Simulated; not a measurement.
# CuCl2 (I4/mmm): further runs

Runs on CuCl2. Level: r2SCAN+U. Tasks: relaxation of cell and atoms.

Program: an electronic-structure code. These are calculated values, not measurements. Logs are shortened: lines on timing, memory, paths and dates and some standing lists are left out, and cuts for length are marked.

**1. The crystal as given**

It takes space group I4/mmm (No. 139, tetragonal). The conventional cell has a = 4.510 Å, b = 4.510 Å, c = 13.720 Å, α = 90.00°, β = 90.00°, γ = 90.00°. Cu (site symmetry 4/mmm) is surrounded by 4 Cl at 2.25 Å. Around Cl (site symmetry mmm) lie 2 Cu at 2.25 Å.

Measurements of this composition are mostly on another form, of space group No. 12.

**2. Relaxation of cell and atoms, r2SCAN+U**

input.yaml

```yaml
crystal:
  lattice:
    - [-2.254859, 2.254859, 6.859903]
    - [2.254859, -2.254859, 6.859903]
    - [2.254859, 2.254859, -6.859903]
  atoms:
    - { symbol: Cu, position: [0.0, 0.0, 0.0] }
    - { symbol: Cl, position: [0.0, 0.5, 0.5] }
    - { symbol: Cl, position: [0.5, 0.0, 0.5] }
hamiltonian:
  xc: r2scan
  pseudopotentials: { kind: paw }
  hubbard: { sites: [{ species: Cu, l: d, u_eff: 4.0 }] }
kpoints:
  mp_grid: { grid: [8, 8, 8] }
scf:
  occupations: { method: fermi_dirac, width: 0.05 }
output:
  forces: true
  stress: true
  eigenvalues: true
relax:
  f_tol: 0.01
  max_steps: 40
  cell: { stress_tol: 0.05 }
```

Potentials or basis: built-in PAW.

Started as:

```
$ dft run input.yaml --threads 2 --pin off --max-ram 5632MiB --backend cpu --events-out ev --progress --plain --runs-dir out
```

Standard output:

```text
Warning: RAYON_NUM_THREADS=2 ignored (pool sized by the plan → 2); use --threads N
basis.fft_grid_basis auto: the FFT boxes are laid along the combinations [[1, 0, 1], [0, 1, 1], [0, 0, 1]] of the cell's own vectors, 4.510, 4.510 and 7.565 Å long. The dense box has 36×36×60 points. Along the cell's own vectors, as sized, it would have 60×60×60, 2.78 times as many. Of the 16 symmetry operations that the crystal satisfies within crystal.symmetry.tolerance (time reversal apart; of a slab, those that keep its plane) the dense box along the cell's own vectors carries 16, and the one as laid loses 12 of those. basis.fft_grid_basis: typed keeps the cell's own vectors: state it where this run's energies or levels are differenced outside the engine with another run's, or held beside a run that keeps those vectors.
Cu: projections on atomic orbitals take those of the free atom [Ne] 3s2 3p6 3d10 4s1, of charge +0.00 (hamiltonian.pseudopotentials.projection_atoms); the dataset's partial waves leave at most 2.0e-6 of an orbital's norm unspanned inside its sphere
Cl: projections on atomic orbitals take those of the free atom [Ne] 3s2 3p5, of charge +0.00 (hamiltonian.pseudopotentials.projection_atoms); the dataset's partial waves leave at most 2.1e-7 of an orbital's norm unspanned inside its sphere
Engine: dft, aarch64-unknown-linux-gnu
Pseudopotentials: kind: paw
Pseudopotential: Cu, paw, valence charge 19, recommended cutoff 500 eV (meta_gga), Cu.paw
Pseudopotential: Cl, paw, valence charge 7, recommended cutoff 500 eV (meta_gga), Cl.paw
Functional definition: r2SCAN
  parameter k0 = 0.174
  parameter k1 = 0.065
  parameter a1 = 4.9479
  exchange = r2scan_x(k0 = k0, k1 = k1, a1 = a1)
  correlation = r2scan_c
Crystal: 3 atoms, lattice volume = 139.514 Å³
Basis set: ecut = 500 eV, 3509 PW (Γ), FFT grids on a1+a3, a2+a3, a3, exchange–correlation on 144×144×240 points (64 copies of the dense FFT grid, shifted against one another)
Bands: 21, of which v1, the nominal top of the filled ones, is band 17 counted from 1 (16 counted from 0)
Symmetry: 16 space group operations
Space group: I4/mmm (ITA 139), of the structure as read, at distance tolerance 5.2e-5 Å
k-points: 59 of 512
Non-local potential: Cu, projectors of the file, l = 0: 3, l = 1: 2, l = 2: 3, l = 3: 1
Non-local potential: Cl, projectors of the file, l = 0: 2, l = 1: 2, l = 2: 2
PAW form: soft (Blöchl's): semilocal exchange-correlation on the pseudo side does not see the compensation charge
PAW frozen core: Cu, regenerated for the run's functional (the file was generated under x = pbe(κ = 0.804, μ = 0.2195149727645171), c = pbe(β = 0.06672455060314922))
PAW frozen core: Cl, regenerated for the run's functional (the file was generated under x = pbe(κ = 0.804, μ = 0.2195149727645171), c = pbe(β = 0.06672455060314922))
PAW one-centre angular grid: Cu, 590 points (default); XC on 160 Gauss nodes
PAW one-centre angular grid: Cl, 302 points (default); XC on 160 Gauss nodes
Initial density: superposition of atomic densities (chi_scale 0.1, normalization cell, long waves of neutral atoms under a Hubbard term (reshape's long-wave potential 0.02 eV rms, cloud 2.34 Å wide))
Initial wavefunctions: pseudopotential atomic-orbital guess
Functional: x = r2scan, c = r2scan; τ floored in thin density (d = 2e-4 eV/Å³)
SCF iter   1: F=—  HF=-8800.291603 eV  |F-HF|=—  |Δ(HF+E_count)|=         —  Δρ=7.51e-2  dr2=6.47e0  dr2_τ=2.33e-2  ethr=3.10e-3  ⟨swp⟩=7.5  Hψ=6572  notcnv=0
preconditioner: auto → LDOS  [insulator: Δε(μ)=0.211 eV  Ē_g=12.580 eV  σ=0.050 eV  W_gap=0.66  n_scr=24 (ndim 8)  ℏωp=15.7 eV  f_vac=0.507  D(μ)=1.37/eV (n_scr^D=2)  ε∞_Penn≈2.6  β→1.0]
SCF iter   2: F=—  HF=-8816.788966 eV  |F-HF|=—  |Δ(HF+E_count)|=    1.65e1  Δρ=3.70e-1  dr2=1.34e2  dr2_τ=6.37e-1  ethr=3.10e-3  ⟨swp⟩=4.4  Hψ=4172  notcnv=0  defer=1  recentre
SCF iter   3: F=—  HF=-8799.081076 eV  |F-HF|=—  |Δ(HF+E_count)|=    1.77e1  Δρ=3.01e-2  dr2=1.13e0  dr2_τ=1.56e-2  ethr=3.10e-3  ⟨swp⟩=3.9  Hψ=4447  notcnv=0
SCF iter   4: F=—  HF=-8798.906185 eV  |F-HF|=—  |Δ(HF+E_count)|=   1.75e-1  Δρ=9.97e-3  dr2=6.60e-2  dr2_τ=1.42e-3  ethr=3.10e-3  ⟨swp⟩=2.2  Hψ=2346  notcnv=0  defer=3
SCF iter   5: F=—  HF=-8798.926449 eV  |F-HF|=—  |Δ(HF+E_count)|=   2.03e-2  Δρ=9.79e-3  dr2=9.50e-2  dr2_τ=7.71e-4  ethr=2.00e-4  ⟨swp⟩=2.8  Hψ=2736  notcnv=0  defer=10
SCF iter   6: F=—  HF=-8798.913623 eV  |F-HF|=—  |Δ(HF+E_count)|=   1.28e-2  Δρ=1.76e-3  dr2=2.83e-3  dr2_τ=1.73e-4  ethr=2.00e-4  ⟨swp⟩=2.5  Hψ=2000  notcnv=0  defer=10
SCF iter   7: F=—  HF=-8798.915335 eV  |F-HF|=—  |Δ(HF+E_count)|=   1.71e-3  Δρ=1.41e-3  dr2=1.73e-3  dr2_τ=3.21e-5  ethr=8.56e-6  ⟨swp⟩=2.7  Hψ=2444  notcnv=0  defer=10
SCF iter   8: F=—  HF=-8798.915209 eV  |F-HF|=—  |Δ(HF+E_count)|=   1.25e-4  Δρ=3.13e-4  dr2=7.39e-5  dr2_τ=3.48e-6  ethr=5.23e-6  ⟨swp⟩=2.0  Hψ=2084  notcnv=0  defer=10
SCF iter   9: F=—  HF=-8798.915289 eV  |F-HF|=—  |Δ(HF+E_count)|=   7.93e-5  Δρ=1.09e-4  dr2=1.21e-5  dr2_τ=4.06e-7  ethr=2.24e-7  ⟨swp⟩=2.1  Hψ=2102  notcnv=0  defer=10
SCF iter  10: F=—  HF=-8798.915287 eV  |F-HF|=—  |Δ(HF+E_count)|=   2.12e-6  Δρ=2.25e-5  dr2=2.65e-7  dr2_τ=1.73e-8  ethr=3.66e-8  ⟨swp⟩=2.2  Hψ=1838  notcnv=0  defer=10
SCF iter  11: F=-8798.915286 eV  HF=-8798.915286 eV  |F-HF|=4.34e-8  |Δ(HF+E_count)|=   3.37e-7  Δρ=6.60e-6  dr2=2.93e-8  dr2_τ=1.35e-9  ethr=3.03e-10  ⟨swp⟩=7.4  Hψ=5944  notcnv=0
SCF 1 converged in 11 iterations: F = -8798.915286 eV  dr2 = 2.93e-8
relax step   1: F+E_penalty+E_count = -8798.91528622 eV  Δ(F+E_penalty+E_count) = +0.000e0 eV  max|allowed force component| = 1.795e-29 eV/Å  Δτ_max = 0.0000 Å  P = -0.063 GPa  Ω = 139.514 Å³  (11 SCF iters, dr2 threshold 1.00e-7 eV, accepted)
Crystal: 3 atoms, lattice volume = 139.348 Å³
Basis set: ecut = 500 eV, 3493 PW (Γ), FFT grids on a1+a3, a2+a3, a3, exchange–correlation on 144×144×240 points (64 copies of the dense FFT grid, shifted against one another)
Initial density: handed on by an earlier stage of this run
Initial wavefunctions: those handed on with the density
iter 1 solved again at ethr=1.42e-8 eV; its pass at ethr=3.10e-3 eV (dr2=4.69e-6 eV) is discarded
SCF iter   1: F=—  HF=-8798.915322 eV  |F-HF|=—  |Δ(HF+E_count)|=         —  Δρ=3.51e-5  dr2=4.08e-6  dr2_τ=2.08e-5  ethr=1.42e-8  ⟨swp⟩=2.0  Hψ=7100  notcnv=0
preconditioner: auto → LDOS  [insulator: Δε(μ)=0.156 eV  Ē_g=11.586 eV  σ=0.050 eV  W_gap=0.59  n_scr=24 (ndim 8)  ℏωp=15.7 eV  f_vac=0.527  D(μ)=1.33/eV (n_scr^D=2)  ε∞_Penn≈2.8  β→1.0]
SCF iter   2: F=—  HF=-8798.915360 eV  |F-HF|=—  |Δ(HF+E_count)|=   3.83e-5  Δρ=1.31e-4  dr2=1.96e-5  dr2_τ=3.12e-7  ethr=1.24e-8  ⟨swp⟩=2.4  Hψ=2248  notcnv=0  recentre
SCF iter   3: F=—  HF=-8798.915357 eV  |F-HF|=—  |Δ(HF+E_count)|=   2.97e-6  Δρ=3.61e-5  dr2=1.14e-6  dr2_τ=6.97e-9  ethr=1.24e-8  ⟨swp⟩=2.0  Hψ=2135  notcnv=0
SCF iter   4: F=—  HF=-8798.915357 eV  |F-HF|=—  |Δ(HF+E_count)|=   2.89e-7  Δρ=1.39e-5  dr2=2.32e-7  dr2_τ=2.42e-9  ethr=3.45e-9  ⟨swp⟩=2.2  Hψ=1908  notcnv=0
SCF iter   5: F=-8798.915357 eV  HF=-8798.915357 eV  |F-HF|=4.51e-9  |Δ(HF+E_count)|=   3.27e-8  Δρ=2.35e-6  dr2=4.76e-9  dr2_τ=4.12e-10  ethr=5.96e-11  ⟨swp⟩=3.4  Hψ=5120  notcnv=0
SCF 2 converged in 5 iterations: F = -8798.915357 eV  dr2 = 4.76e-9
relax step   2: F+E_penalty+E_count = -8798.91535701 eV  Δ(F+E_penalty+E_count) = -7.079e-5 eV  max|allowed force component| = 1.716e-29 eV/Å  Δτ_max = 0.0000 Å  P = -0.034 GPa  Ω = 139.348 Å³  energy of the carried Pulay correction = +1.835e-5 eV  (5 SCF iters, dr2 threshold 1.97e-8 eV, accepted)
Initial wavefunctions: pseudopotential atomic-orbital guess (no wavefunctions were taken with the density)
iter 1 solved again at ethr=1.84e-7 eV; its pass at ethr=3.10e-3 eV (dr2=6.08e-5 eV) is discarded
SCF iter   1: F=—  HF=-8798.915256 eV  |F-HF|=—  |Δ(HF+E_count)|=         —  Δρ=2.56e-6  dr2=4.74e-9  dr2_τ=1.71e-9  ethr=1.84e-7  ⟨swp⟩=3.0  Hψ=10308  notcnv=0
eigensolver tolerance schedule: the retry pair's looser diagonalisation over-reported the residual by 12831.07 of it (diagonalisation noise at 3.22 of the residual, at the tolerance the schedule requests for it); recorded, not acted on — ethr = c·dr2/N_el stays at c = 1.0e-1
preconditioner: auto → LDOS  [insulator: Δε(μ)=0.156 eV  Ē_g=11.584 eV  σ=0.050 eV  W_gap=0.59  n_scr=24 (ndim 8)  ℏωp=15.7 eV  f_vac=0.527  D(μ)=1.34/eV (n_scr^D=2)  ε∞_Penn≈2.8  β→1.0]
SCF iter   2: F=—  HF=-8798.915336 eV  |F-HF|=—  |Δ(HF+E_count)|=   7.96e-5  Δρ=6.14e-6  dr2=3.43e-8  dr2_τ=2.66e-10  ethr=1.44e-11  ⟨swp⟩=3.2  Hψ=2841  notcnv=0
SCF iter   3: F=—  HF=-8798.915336 eV  |F-HF|=—  |Δ(HF+E_count)|=   3.77e-9  Δρ=7.33e-6  dr2=4.99e-8  dr2_τ=4.94e-10  ethr=1.44e-11  ⟨swp⟩=2.6  Hψ=2435  notcnv=0
SCF iter   4: F=—  HF=-8798.915336 eV  |F-HF|=—  |Δ(HF+E_count)|=   1.05e-8  Δρ=1.03e-6  dr2=8.77e-10  dr2_τ=1.83e-11  ethr=1.44e-11  ⟨swp⟩=2.0  Hψ=2192  notcnv=0
SCF iter   5: F=-8798.915336 eV  HF=-8798.915336 eV  |F-HF|=2.36e-11  |Δ(HF+E_count)|=  3.20e-10  Δρ=1.82e-7  dr2=2.39e-11  dr2_τ=2.29e-12  ethr=1.00e-12  ⟨swp⟩=5.5  Hψ=6925  notcnv=0
SCF 3 converged in 5 iterations: F = -8798.915336 eV  dr2 = 2.39e-11
relax step   3: F+E_penalty+E_count = -8798.91533554 eV  Δ(F+E_penalty+E_count) = +2.147e-5 eV  max|allowed force component| = 1.591e-29 eV/Å  Δτ_max = 0.0000 Å  P = -0.034 GPa  Ω = 139.348 Å³  stress off target by 4.59e-2 GPa  SCF on the basis re-selected at this cell (its energy is not comparable with the rows above)  (5 SCF iters)
basis re-selected at this cell: Δ(F+E_penalty+E_count) = +2.147e-5 eV, ΔP = -0.000 GPa vs the last step (what re-selecting the basis moved, of the pressure what is left beyond the Pulay correction that the steps carried, after the strain that the cell walked since its last selection, with what the two solves' SCF thresholds leave and, on support functions, any second-order correction that the steps lacked; it is no measure of the basis error at this ecutwfc). This SCF's stress stands 4.59e-2 GPa from its target on what of the cell is left free (relax.cell.stress_tol is 5.00e-2 GPa) and its largest allowed force component is 1.59e-29 eV/Å (relax.f_tol is 1.00e-2 eV/Å): within both
SCF converged after 5 iterations
Free energy (F): -8798.915336 eV
Harris-Foulkes:  -8798.915336 eV  (|F-HF|=2.36e-11)
Internal energy: -8798.903202 eV  (E = F + TS)
E sigma→0 (E₀):  -8798.909269 eV
Entropy (-TS):   -0.012134 eV (-4.045 meV/atom)
Fermi energy:    -2.281388 eV
--- Per-component energies (eV) ---
  E_band       = -837.813320
  E_kinetic    = 618.438902
  E_local      = -9482.323708  (includes V_loc(G=0)·N_el)
  E_nonlocal   = 462.884501
  E_hartree    = 4221.952550
  E_xc         = -287.964112
  E_vxc        = -388.183583  (∫ρ·V_xc dr)
  E_hubbard    = 0.617124  (on-site DFT+U / exact-exchange correction)
  E_vhub       = -18.045432  (the Hubbard potential's part of the band-sum identity)
  E_paw        = -3019.606192  (= ΣΔE_a)
  E_vpaw       = -497.314327  (= ΣTr[D̂ρ^β])
  E_aug_tail   = 0.000208  (compensation charges beyond the density's cutoff)
  E_vtau       = 22.824736  (kinetic-family band-sum trace: ∫τ·v_τ [+ j·A + Jᵃ·Aᵃ] dr)
  E_ewald      = -1312.328554
  E_core_change = -0.573922  (= ΣΔE_core)
  E_smearing   = -0.012134  (= −TS)
  E_closure    = 0.000000  (closes the sum)
  Σ components = -8798.915336   (vs F -8798.915336, Δ=0.00e0)
--- Forces (eV/Å), atoms counted from 1 ---
  atom   1  Cu     0.00000000     0.00000000    -0.00000000
  atom   2  Cl    -0.00000000     0.00000000     0.00000000
  atom   3  Cl    -0.00000000     0.00000000    -0.00000000
  max |Σ_I F_I| component: 2.33e-29 eV/Å
--- Stress (GPa, compression-positive) ---
       -0.045868       0.000000      -0.000000
        0.000000      -0.045868      -0.000000
       -0.000000       0.000000      -0.010769
  P = ⅓ Tr σ = -0.0342 GPa (-0.342 kbar)
--- Band table (eV; the first three rows and the last of 59) ---
  k-point 0: bands = ["-116.8261", "-72.8209", "-72.8209", "-72.3990", "-17.4829", "-16.3652", "-6.0407", "-6.0407", "-5.5863", "-5.1618", "-5.1618", "-4.8647", "-4.6091", "-4.3366", "-3.2600", "-2.9129", "-2.9129", "1.7851", "4.2816", "6.5139", "7.4645"]
  k-point 1: bands = ["-116.8261", "-72.8209", "-72.8209", "-72.3990", "-17.3843", "-16.4210", "-6.4573", "-6.2482", "-5.6837", "-5.3371", "-5.2516", "-4.7476", "-4.3024", "-3.9528", "-3.2575", "-3.2138", "-2.6236", "2.4220", "4.5582", "6.0595", "7.9008"]
  k-point 2: bands = ["-116.8261", "-72.8209", "-72.8209", "-72.3990", "-17.1296", "-16.5493", "-7.2459", "-6.6092", "-6.1330", "-5.5403", "-5.4489", "-4.5853", "-3.7527", "-3.6633", "-3.1189", "-3.1050", "-1.8635", "3.8041", "5.0486", "5.4096", "7.5909"]
  k-point 58: bands = ["-116.8261", "-72.8209", "-72.8209", "-72.3990", "-17.4827", "-16.3653", "-6.0409", "-6.0409", "-5.5863", "-5.1617", "-5.1617", "-4.8626", "-4.6241", "-4.3366", "-3.2576", "-2.9129", "-2.9129", "1.8653", "4.6097", "5.8091", "8.2145"]
Occupation matrices written to <dir>
--- Relaxed structure (2 steps of the walk, 2 accepted, 1 SCFs on fresh bases) ---
  F+E_penalty+E_count = -8798.91533554 eV   max|allowed force component| = 1.591e-29 eV/Å   (the final SCF, on the basis selected at the relaxed cell)
  cell:  # Å, volume = 139.3484 Å³
    - [-2.2539117361919456, 2.2539117361919456, 6.857535966019371]
    - [2.2539117361919456, -2.2539117361919456, 6.857535966019371]
    - [2.2539117361919456, 2.2539117361919456, -6.857535966019371]
  atoms:
    - { symbol: Cu, position: [-6.603337552527971e-38, 1.9114924494263504e-37, 1.2511586941682336e-37] }
    - { symbol: Cl, position: [5.865547785348255e-38, 0.5, 0.5] }
    - { symbol: Cl, position: [0.5, -2.4718331405430797e-37, 0.5] }
```

Wall time 44 s (2 threads of Arm Neoverse V1, shared host); peak memory 0.94 GiB.

What came out:

- Free energy: -8798.9153 eV
- Relaxed volume: 46.45 Å³/atom
- Relaxed cell: a = 7.562 Å, b = 7.562 Å, c = 7.562 Å, α = 145.32°, β = 145.32°, γ = 49.86°
- Space group after relaxing (to 0.05 Å): I4/mmm (No. 139)
- Energy gained by relaxing: 0.0 meV/atom
- Ionic steps: 3
- Pressure after relaxing: 0.0 GPa
- Band gap on the k mesh: none (metal or under the smearing width)

Final structure:
```yaml
crystal:
  lattice:
    - [-2.25391, 2.25391, 6.85754]
    - [2.25391, -2.25391, 6.85754]
    - [2.25391, 2.25391, -6.85754]
  atoms:
    - { symbol: Cu, position: [0.00000, 0.00000, 0.00000] }
    - { symbol: Cl, position: [0.00000, 0.50000, 0.50000] }
    - { symbol: Cl, position: [0.50000, 0.00000, 0.50000] }
```

Eigenvalues of the final occupation matrices:
```tsv
site	spin	trace	eigenvalues
site 1	1	4.82	0.84 0.99 1.00 1.00 1.00
```

Caveat: the plane-wave basis is chosen anew once the cell has moved, so the energies of steps on either side of that aren't comparable; an odd number of electrons without spin polarisation forces a metal; a magnetic or distorted state may lie lower; the run has no spin polarisation; U without spin polarisation on a metal has little footing; the PAW data sets come from PBE, with cores solved anew for the run's functional, which leaves a small shift of forces and pressure.

**3. Relaxation of cell and atoms, r2SCAN+U**

Edit input.yaml of step 2 so:

```diff
@@ -12,3 +12,3 @@
   pseudopotentials: { kind: paw }
-  hubbard: { sites: [{ species: Cu, l: d, u_eff: 4.0 }] }
+  hubbard: { sites: [{ species: Cu, l: d, u_eff: 5.0 }] }
 kpoints:
@@ -21,2 +21,6 @@
   eigenvalues: true
+  write_density: true
+  write_potential: true
+  elf: true
+  volumetric_format: npy
 relax:
```

Potentials or basis: built-in PAW.

Started as:

```
$ dft run input.yaml --threads 2 --pin off --max-ram 5632MiB --backend cpu --events-out ev --progress --plain --runs-dir out
```

Wall time 46 s (2 threads of Arm Neoverse V1, shared host); peak memory 1.6 GiB.

It converged, with:

```yaml
Free_energy: -8798.7653 eV
Energy_gained_by_relaxing: 0.0 meV/atom
Ionic_steps: 2
Pressure_after_relaxing: 0.0 GPa
Band_gap_on_the_k_mesh: none (metal or under the smearing width)
```

Final structure:
```
CELL_PARAMETERS angstrom
-2.25486 2.25486 6.85990
2.25486 -2.25486 6.85990
2.25486 2.25486 -6.85990
ATOMIC_POSITIONS crystal
Cu 0.00000 0.00000 0.00000
Cl 0.00000 0.50000 0.50000
Cl 0.50000 0.00000 0.50000
```

Levels at points of the mesh, in eV from the Fermi level:
| k point | band 15 | band 16 | band 17 | band 18 | band 19 | band 20 |
| --- | --- | --- | --- | --- | --- | --- |
| (0.00, 0.00, 0.00) | -0.95 | -0.61 | -0.61 | 4.14 | 6.61 | 8.85 |
| (0.00, 0.00, -0.50) | -0.76 | 0.29 | 1.98 | 6.14 | 9.14 | 9.24 |
| (0.00, -0.50, 0.00) | -0.80 | -0.79 | -0.77 | 7.29 | 7.39 | 8.92 |
| (-0.50, -0.50, -0.50) | -0.95 | -0.61 | -0.61 | 4.22 | 6.93 | 8.13 |

Eigenvalues of the final occupation matrices:
```
  site  spin  trace               eigenvalues
site 1     1   4.83  0.85 0.99 1.00 1.00 1.00
```

Caveat: the plane-wave basis is chosen anew once the cell has moved, so the energies of steps on either side of that aren't comparable; an odd number of electrons without spin polarisation forces a metal; a magnetic or distorted state may lie lower; the run has no spin polarisation; U without spin polarisation on a metal has little footing; the PAW data sets come from PBE, with cores solved anew for the run's functional, which leaves a small shift of forces and pressure.

**4. Relaxation of cell and atoms, r2SCAN+U**

Edit input.yaml of step 3 so:

```diff
@@ -12,3 +12,3 @@
   pseudopotentials: { kind: paw }
-  hubbard: { sites: [{ species: Cu, l: d, u_eff: 5.0 }] }
+  hubbard: { sites: [{ species: Cu, l: d, u_eff: 6.0 }] }
 kpoints:
@@ -21,6 +21,2 @@
   eigenvalues: true
-  write_density: true
-  write_potential: true
-  elf: true
-  volumetric_format: npy
 relax:
```

Started as:

```
$ dft run input.yaml --threads 2 --pin off --max-ram 5632MiB --backend cpu --events-out ev --progress --plain --runs-dir out
```

Wall time 55 s (2 threads of Arm Neoverse V1, shared host); peak memory 0.95 GiB.

It converged, with:

| Property | Result |
| --- | --- |
| Free energy | -8798.6239 eV |
| Relaxed volume | 46.56 Å³/atom |
| Relaxed cell | a = 7.559 Å, b = 7.559 Å, c = 7.559 Å, α = 145.25°, β = 145.25°, γ = 49.96° |
| Space group after relaxing (to 0.05 Å) | I4/mmm (No. 139) |
| Energy gained by relaxing | 0.0 meV/atom |
| Ionic steps | 4 |
| Pressure after relaxing | 0.0 GPa |
| Band gap on the k mesh | none (metal or under the smearing width) |

The path:
| step | energy change (eV) | largest force (eV/Å) | volume (Å³) |
| --- | --- | --- | --- |
| 1 | 0.0000 | 0.0000 | 139.51 |
| 2 | -0.0001 | 0.0000 | 139.61 |
| 3 | -0.0001 | 0.0000 | 139.68 |
| 4 | -0.0001 | 0.0000 | 139.68 |

Final structure:
```yaml
crystal:
  lattice:
    - [-2.25743, 2.25743, 6.85224]
    - [2.25743, -2.25743, 6.85224]
    - [2.25743, 2.25743, -6.85224]
  atoms:
    - { symbol: Cu, position: [0.00000, 0.00000, 0.00000] }
    - { symbol: Cl, position: [0.00000, 0.50000, 0.50000] }
    - { symbol: Cl, position: [0.50000, 0.00000, 0.50000] }
```

Levels at points of the mesh, in eV from the Fermi level:
| k point | band 14 | band 15 | band 16 | band 17 | band 18 | band 19 | band 20 | band 21 |
| --- | --- | --- | --- | --- | --- | --- | --- | --- |
| (0.00, 0.00, 0.00) | -2.25 | -0.92 | -0.59 | -0.59 | 4.20 | 6.66 | 8.89 | 9.79 |
| (0.00, 0.00, -0.50) | -0.80 | -0.79 | 0.30 | 1.92 | 6.20 | 9.18 | 9.27 | 9.37 |
| (0.00, -0.50, 0.00) | -1.57 | -0.88 | -0.83 | -0.79 | 7.34 | 7.43 | 8.96 | 9.03 |
| (-0.50, -0.50, -0.50) | -2.27 | -0.92 | -0.59 | -0.59 | 4.29 | 6.97 | 8.17 | 10.56 |

Eigenvalues of the final occupation matrices:
| site | spin | trace | eigenvalues |
| --- | --- | --- | --- |
| site 1 | 1 | 4.84 | 0.86 0.99 1.00 1.00 1.00 |

Caveat: the plane-wave basis is chosen anew once the cell has moved, so the energies of steps on either side of that aren't comparable; an odd number of electrons without spin polarisation forces a metal; a magnetic or distorted state may lie lower; the run has no spin polarisation; U without spin polarisation on a metal has little footing; the PAW data sets come from PBE, with cores solved anew for the run's functional, which leaves a small shift of forces and pressure.

(Part 1 of 2 ends here.)
